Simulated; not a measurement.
BaHCl (started from an entry of an open crystallographic database) with hydrogen sites as listed, relaxed with r2SCAN. The symmetry is P4/nmm (No. 129, tetragonal); a = 4.400 Å, c = 7.238 Å in the conventional setting, 23.35 Å³ an atom. Ba is surrounded by 4 H at 2.66 Å and 5 Cl at 3.23–3.27 Å; H is surrounded by 4 Ba at 2.66 Å and 4 Cl at 3.33 Å; Cl is surrounded by 5 Ba at 3.23–3.27 Å and 4 H at 3.33 Å.

4 runs of the program on this cell differ in the functional (and in the settings that go with it). Levels are in eV from each run's valence top; v1 is the last filled band, c1 the first empty one.

Run A, mean stress 0.0 GPa (compression positive):
```tsv
point	v2	v1	c1	c2
Γ	-0.77	-0.42	4.34	4.97
X	-0.30	-0.30	5.32	5.32
M	-0.32	-0.32	4.86	4.86
```

Run B, mean stress -3.2 GPa (compression positive):
```tsv
point	v2	v1	c1	c2
Γ	-0.90	-0.45	3.66	4.19
X	-0.31	-0.31	4.58	4.58
M	-0.32	-0.32	4.02	4.02
```

Run C, mean stress 0.0 GPa (compression positive):
```tsv
point	v2	v1	c1	c2
Γ	-0.88	-0.36	6.03	6.61
X	-0.29	-0.29	7.00	7.00
M	-0.33	-0.33	6.44	6.44
```

Run D, mean stress 0.0 GPa (compression positive):
```tsv
point	v2	v1	c1	c2
Γ	-0.87	-0.36	5.81	6.39
X	-0.29	-0.29	6.77	6.77
M	-0.33	-0.33	6.22	6.22
```

Question: Match the runs to LDA, r2SCAN, DDH-PBE0, PBE0.

Answer: A is r2SCAN, B is LDA, C is DDH-PBE0, D is PBE0. In order of the gap: LDA 3.12, r2SCAN 3.79, PBE0 5.25, DDH-PBE0 5.46 eV.

(Simulation; spin polarisation is off.)

The runs are scalar-relativistic, without spin-orbit coupling.

The stress of a hybrid is loosely converged in these runs.

The meshes of the hybrids are coarse, so their gaps aren't converged to the digits shown.

Run times: 8 timed runs behind this (inputs of 6 atoms) needed 2.6 to 55 s of wall time each (median 15 s), on 2 threads of AMD EPYC 7R13 (Zen 3), plus one NVIDIA H100 GPU for 3 of the runs. For example: LDA single point, 2.6 s on 2 threads; r2SCAN single point, 6.1 s on 2 threads; PBE relaxation, 11 s on 2 threads; PBE0 single point, 55 s on one NVIDIA H100 GPU, with 2 threads. Each time covers all that its run computed. The hosts were shared with other jobs. The program was a development build.
